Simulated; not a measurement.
# LaTe (Pm-3m): an equation of state far from equilibrium

One table from this session's results is given with a row withheld; the runs are named, their logs left out.

Computed with an electronic-structure code (DFT r²SCAN, scalar-relativistic, plane waves, PAW, unless a step's input says otherwise).

## The starting structure

It takes space group Pm-3m (No. 221, cubic). The conventional cell has a = 3.957 Å, b = 3.957 Å, c = 3.957 Å, α = 90.00°, β = 90.00°, γ = 90.00°. La (site symmetry m-3m) has 8 Te at 3.43 Å as nearest neighbours. Te (site symmetry m-3m) has 8 La at 3.43 Å as nearest neighbours.

Coordinates:

```xyz
2
Lattice="3.9573 0.0000 0.0000 0.0000 3.9573 0.0000 0.0000 0.0000 3.9573" Properties=species:S:1:pos:R:3 pbc="T T T"
La    0.0000    0.0000    0.0000
Te    1.9786    1.9786    1.9786
```

This cell comes from an earlier session at r²SCAN: 30.986 Å³/atom at 0.00 GPa, on a 12×12×12 mesh.

Set-up of the first run:

Contents of input.yaml:

```yaml
crystal:
  lattice:
    - [3.9038054218, 0.0, 0.0]
    - [0.0, 3.9038054218, 0.0]
    - [0.0, 0.0, 3.9038054218]
  atoms:
    - { symbol: La, position: [0.0, 0.0, 0.0], spin: 0.43 }
    - { symbol: Te, position: [0.5, 0.5, 0.5] }
basis:
  ecutwfc: 500
  ecutrho_ratio: 4
kpoints:
  mp_grid: { grid: [12, 12, 12] }
hamiltonian:
  xc: r2scan
scf:
  occupations: { method: gaussian, width: 0.05 }
output:
  forces: true
  stress: true
  eigenvalues: true
  populations: true
magnetization:
  spin_polarized: true
```

On the command line:

```
> dft run input.yaml --threads 2 --pin off --max-ram 5120MiB --backend cpu --events-out ev --progress --plain --runs-dir out
```

Among the steps run: Volume × 0.96; Volume × 1.04; Volume × 0.92; Volume × 0.88; Volume × 0.84; Volume × 0.8.

One of the session's tables, all rows but one given; the rest of the session is left out.

```
volume (Å³/atom)  energy above the lowest (meV/atom)  pressure (GPa)  largest moment (μB)
          24.789                               331.7            20.6                 0.21
          26.028                               197.1            14.5                 0.25
          27.268                               103.1             9.9                 0.35
          28.507                                42.4             5.9                 0.37
          29.746                                   ?               ?                    ?
          30.986                                 0.0             0.0                 0.39
          32.225                                 8.6            -2.1                 0.40
```

**Question.** Estimate the row for volume (Å³/atom) = 29.746.

Worked estimate for «energy above the lowest (meV/atom)». A straight line through the neighbours (28.507, 42.4) and (30.986, 0.0) gives 42.4 + (0.0 − 42.4) × (29.746 − 28.507) / (30.986 − 28.507) = 21.2; a parabola fitted to 4 rows on both sides gives 9.7.

**Answer.** energy above the lowest (meV/atom): 9.8; pressure (GPa): 2.6; largest moment (μB): 0.38. In «energy above the lowest (meV/atom)» the line misses by +11.4 and the parabola by -0.1.

Caveats from the session: Other structures may be lower in enthalpy at these pressures. Warnings in the runs' records: stability check not made.

Time and hardware: 7 of the runs behind this (r2SCAN single point; inputs of 2 atoms) took 30 to 35 s of wall time each (median 32 s), on 2 threads of Intel Xeon at 2.7 GHz. The hosts were shared, and the program was a development build.
